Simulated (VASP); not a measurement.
# AlP (F-43m) in VASP: a series of runs

AlP is run at these levels: MS2; tasks: single point.

Everything below comes from runs of VASP 6.6.1. Logs are shortened: lines on timing, memory, paths and dates and some standing lists are left out, and cuts for length are marked.

**The experiment to reproduce.**

A printed reference work, data compilation reports, for a bulk crystal of AlP at 4.2 K: band gap 2.505 eV (indirect).

The runs below are set against these values where they give the same quantity.

## Step 1: The cell of the first run

The structure is cubic, space group F-43m (No. 216). Conventional cell: a = 5.451 Å, b = 5.451 Å, c = 5.451 Å, α = 90.00°, β = 90.00°, γ = 90.00°. Within 3.1 Å of P (site symmetry -43m) lie 4 Al at 2.36 Å. Al (site symmetry -43m) has 4 P at 2.36 Å within 3.1 Å.

## Step 2: Single point, MS2

File INCAR:

```
ALGO = Normal
EDIFF = 1E-6
EFERMI = MIDGAP
ENCUT = 290
GGA_COMPAT = False
ISMEAR = -5
KPAR = 2
LASPH = True
LCHARG = False
LMIXTAU = True
LORBIT = 11
LREAL = False
LWAVE = False
METAGGA = MS2
NBANDS = 20
NEDOS = 2001
NELM = 120
PREC = Accurate
```

File KPOINTS:

```
Automatic mesh
0
Gamma
  12 12 12
  0 0 0
```

File POSCAR:

```
AlP
1.0
    0.0000000000      2.7255000000      2.7255000000
    2.7255000000      0.0000000000      2.7255000000
    2.7255000000      2.7255000000      0.0000000000
P Al
1 1
Direct
    0.7500000000      0.7500000000      0.7500000000
    0.0000000000      0.0000000000      0.0000000000
```

Potentials or basis: VASP PAW PBE potentials, release 64 (P, Al).

Command:

```console
$ cat potpaw_PBE.64/P/POTCAR potpaw_PBE.64/Al/POTCAR > POTCAR
$ mpirun -np 2 vasp_std > vasp.out
```

OUTCAR:

```text
EDIFF = 1E-6
   EFERMI = MIDGAP
   ENCUT = 290
   ISMEAR = -5
   LASPH = True
   LORBIT = 11
   LREAL = False
   METAGGA = MS2
   NELM = 120
   PREC = Accurate

 Found     72 irreducible k-points:

 Following reciprocal coordinates:
            Coordinates               Weight
  0.000000  0.000000  0.000000      1.000000
  0.083333  0.000000  0.000000      8.000000
  0.166667  0.000000  0.000000      8.000000
  0.250000  0.000000  0.000000      8.000000
  0.333333  0.000000  0.000000      8.000000
  0.416667  0.000000  0.000000      8.000000
   k-points           NKPTS =     72   k-points in BZ     NKDIM =     72   number of bands    NBANDS=     20
   number of dos      NEDOS =   2001   number of ions     NIONS =      2
   total plane-waves  NPLWV =  13824
   dimension x,y,z NGX =    24 NGY =   24 NGZ =   24
   dimension x,y,z NGXF=    48 NGYF=   48 NGZF=   48
   ions per type =               1   1
   NGX,Y,Z   is equivalent  to a cutoff of  10.35, 10.35, 10.35 a.u.
   NGXF,Y,Z  is equivalent  to a cutoff of  20.70, 20.70, 20.70 a.u.
 SYSTEM =  unknown system
   PREC   = accura    normal or accurate (medium, high low for compatibility)
   ISTART =      0    job   : 0-new  1-cont  2-samecut
   ICHARG =      2    charge: 1-file 2-atom 10-const
   ISPIN  =      1    spin polarized calculation?
   LNONCOLLINEAR =      F non collinear calculations
   LSORBIT =      F    spin-orbit coupling
   LASPH  =      T    aspherical Exc in radial PAW
   ENCUT  =  290.0 eV  21.31 Ry    4.62 a.u.   5.35  5.35  5.35*2*pi/ulx,y,z
   NELM   =    120;   NELMIN=  2; NELMDL= -5     # of ELM steps
   EDIFF  = 0.1E-05   stopping-criterion for ELM
   LREAL  =      F    real-space projection
   EDIFFG = 0.1E-04   stopping-criterion for IOM
   NSW    =      0    number of steps for IOM
   IBRION =     -1    ionic relax: 0-MD 1-quasi-New 2-CG
   NFREE  =      0    steps in history (QN), initial steepest desc. (CG)
   ISIF   =      2    stress and relaxation
   ISYM   =      2    0-nonsym 1-usesym 2-fastsym
   POTIM  = 0.5000    time-step for ionic-motion
   TEBEG  =    0.0;   TEEND  =   0.0 temperature during run

   SCALEE = 1.0000    scale energy and forces
   PSTRESS=    0.0 pullay stress
   NELECT =       8.0000    total number of electrons
   NUPDOWN=      -1.0000    fix difference up-down
   EMIN   =  10.00;   EMAX   =-10.00  energy-range for DOS
   EFERMI =   0.00;   METHOD = MIDGAP
   ISMEAR =    -5;   SIGMA  =   0.20  broadening in eV -4-tet -1-fermi 0-gaus
   EFERMI_NEDOS =   21; number of points for ismear=-14 and -15
   IALGO  =     38    algorithm
   IMIX   =      4    mixing-type and parameters
     AMIX     =   0.40;   BMIX     =  1.00
     AMIX_MAG =   1.60;   BMIX_MAG =  1.00
  volume/ion in A,a.u.               =      20.25       136.63
  Fermi-wavevector in a.u.,A,eV,Ry     =   0.953488  1.801831 12.369596  0.909140
  Thomas-Fermi vector in A             =   2.082148
   LORBIT       =     11    0 simple, 1 ext, 2 COOP (PROOUT), +10 PAW based schemes
   METAGGA = MS2    functional components
   LHFCALC =     F    Hartree Fock is set to
   AEXX    =    0.0000 exact exchange contribution
   IVDW    =     0    specifies the selected vdW correction
   LEPSILON=     F    determine dielectric tensor
   LRPA    =     F    only Hartree local field effects (RPA)

   CSHIFT  =0.1000    complex shift for real part using Kramers Kronig

   OMEGAMAX=  -1.0    maximum frequency
 non-spin polarized calculation
 Fermi weights with tetrahedron method with Bloechl corrections
  energy-cutoff  :      290.00
  volume of cell :       40.49
 maximum number of plane-waves:       465
 NGX is ok and might be reduce to    24
   NGX = 11   NGY = 11   NGZ = 11

 number of electron       8.0000003 magnetization

 Free energy of the ion-electron system (eV)
  ---------------------------------------------------
  ext. energy  EPLUGINS =         0.00000000
  ---------------------------------------------------
  free energy    TOTEN  =       -18.95048712 eV

  energy without entropy =      -18.95048712  energy(sigma->0) =      -18.95048712

 E-fermi :   5.3326     XC(G=0):  -9.6068

 val. band max:        4.3487394284   @ k =   0.0000   0.0000   0.0000
 cond. band min:       6.3165093111   @ k =   0.5000   0.5000   0.0000
 fundamental gap:      1.9677698827
 Fermi energy:         5.3326243697

 k-point     1 :       0.0000    0.0000    0.0000
  band No.  band energies     occupation
      1      -7.5726      2.00000
      2       4.3487      2.00000
      3       4.3487      2.00000
      4       4.3487      2.00000
      5       8.5691      0.00000
      6       9.5521      0.00000
[... 8 lines left out ...]
     15      20.9806      0.00000
     16      29.6416      0.00000

 k-point     2 :       0.0833    0.0000    0.0000
  band No.  band energies     occupation
      1      -7.4931      2.00000
      2       3.7578      2.00000
      3       4.2820      2.00000
      4       4.2820      2.00000
      5       8.8573      0.00000
      6       9.6938      0.00000
[... 8 lines left out ...]
     15      21.6611      0.00000
     16      28.7098      0.00000

 k-point     3 :       0.1667    0.0000    0.0000
  band No.  band energies     occupation
      1      -7.2608      2.00000
      2       2.5282      2.00000
      3       4.1151      2.00000
      4       4.1151      2.00000
      5       8.7240      0.00000
      6       9.9935      0.00000
[... 8 lines left out ...]
     15      23.1542      0.00000
     16      26.4941      0.00000

 k-point     4 :       0.2500    0.0000    0.0000
  band No.  band energies     occupation
      1      -6.8977      2.00000
      2       1.2014      2.00000
      3       3.9175      2.00000
      4       3.9175      2.00000
      5       8.3813      0.00000
      6      10.1332      0.00000
[... 8 lines left out ...]
     15      24.2399      0.00000
     16      24.2399      0.00000

 k-point     5 :       0.3333    0.0000    0.0000
  band No.  band energies     occupation
      1      -6.4548      2.00000
      2       0.0098      2.00000
      3       3.7466      2.00000
      4       3.7466      2.00000
      5       8.0880      0.00000
      6      10.0020      0.00000
[... 8 lines left out ...]
     15      23.3255      0.00000
     16      23.8131      0.00000

 k-point     6 :       0.4167    0.0000    0.0000
  band No.  band energies     occupation
      1      -6.0452      2.00000
      2      -0.8672      2.00000
      3       3.6339      2.00000
      4       3.6339      2.00000
      5       7.8990      0.00000
      6       9.8212      0.00000
[... 8 lines left out ...]
     15      24.1148      0.00000
     16      25.7732      0.00000

 [... further k-points ...]

 [bands above 16 left out]

------------------------ aborting loop because EDIFF is reached ----------------------------------------

  FORCE on cell =-STRESS in cart. coord.  units (eV):
  Direction    XX          YY          ZZ          XY          YZ          ZX
  --------------------------------------------------------------------------------------
  -------------------------------------------------------------------------------------
  Total        0.1836249      0.1836249      0.1836249      0.0000000      0.0000000      0.0000000
  in kB        7.2656371      7.2656371      7.2656371      0.0000000      0.0000000      0.0000000
  external PRESSURE =       7.2656371 kB  Pullay stress =       0.0000000 kB

 VOLUME and BASIS-vectors are now :
 -----------------------------------------------------------------------------
  energy-cutoff  :      290.00
  volume of cell :       40.49
      direct lattice vectors                 reciprocal lattice vectors
     0.000000000  2.725500000  2.725500000    -0.183452578  0.183452578  0.183452578
     2.725500000  0.000000000  2.725500000     0.183452578 -0.183452578  0.183452578
     2.725500000  2.725500000  0.000000000     0.183452578  0.183452578 -0.183452578

 POSITION                                       TOTAL-FORCE (eV/Angst)
 -----------------------------------------------------------------------------------
      4.08825      4.08825      4.08825        -0.000000     -0.000000      0.000000
      0.00000      0.00000      0.00000         0.000000      0.000000     -0.000000
 -----------------------------------------------------------------------------------
    total drift:                                0.000006      0.000006      0.000006

  FREE ENERGIE OF THE ION-ELECTRON SYSTEM (eV)
  ---------------------------------------------------
  free  energy   TOTEN  =       -18.9504871215 eV

  energy  without entropy=      -18.9504871215  energy(sigma->0) =      -18.95048712

 total charge

# of ion       s       p       d       tot
------------------------------------------
    1        0.993   1.626   0.000   2.619
    2        0.417   0.407   0.000   0.824
--------------------------------------------------
tot          1.410   2.033   0.000   3.443
```

Wall time 47 s (2 MPI ranks of AMD EPYC 9R45 (Zen 5), shared host); peak memory 0.12 GiB.

Results:

```
Free energy                                           : -18.9505 eV
Band gap on the k mesh                                : 1.97 eV (least direct gap 4.06 eV)
Valence electrons inside the program's atomic spheres : P 2.62; Al 0.82
```

Caveat: the cutoff is under 1.25 times the usual one of these potentials, so pressure, stress and relaxed cells hold a basis-set (Pulay) error; the PAW data sets were made with another functional, which shifts forces and pressure a little.

## Step 3: Single point, MS2

INCAR: that of step 2 with these lines changed.

```diff
@@ -3,3 +3,3 @@
 EFERMI = MIDGAP
-ENCUT = 290
+ENCUT = 510
 GGA_COMPAT = False
@@ -15,3 +15,3 @@
 NBANDS = 20
-NEDOS = 2001
+NEDOS = 4001
 NELM = 120
```

File KPOINTS:

```
Automatic mesh
0
Gamma
  25 25 25
  0 0 0
```

POSCAR is that of step 2.

Potentials or basis: VASP PAW PBE potentials, release 64 (P, Al).

Command:

```console
$ cat potpaw_PBE.64/P/POTCAR potpaw_PBE.64/Al/POTCAR > POTCAR
$ mpirun -np 2 vasp_std > vasp.out
```

It took 7.2 min on 2 MPI ranks of AMD EPYC 9R45 (Zen 5), shared host; peak memory 0.36 GiB.

The run converged. Its results:

| Quantity | Value |
| --- | --- |
| Free energy | -18.9569 eV |
| Pressure | 0.8 GPa |
| Band gap on the k mesh | 1.98 eV (least direct gap 4.06 eV) |
| Valence electrons inside the program's atomic spheres | P 2.61; Al 0.82 |

Levels at points of the mesh, in eV from the valence-band top:
| k point | band 1 | band 2 | band 3 | band 4 | band 5 | band 6 | band 7 | band 8 |
| --- | --- | --- | --- | --- | --- | --- | --- | --- |
| (0.00, 0.00, 0.00) | -11.92 | 0.00 | 0.00 | 0.00 | 4.22 | 5.20 | 5.20 | 5.20 |

Caveat: the PAW data sets were made with another functional, which shifts forces and pressure a little; an odd mesh through Γ misses points on the zone boundary, where band edges can lie.

## Step 4: Comparison with measurements

Step 3. Measured gap of AlP: 2.505 eV (indirect; 4.2 K; a printed reference work, data compilation). This calculation gives 1.98 eV (-0.53 eV). The value is that of MS2 on a finite k mesh, which can miss the band edges, without temperature or zero-point motion.
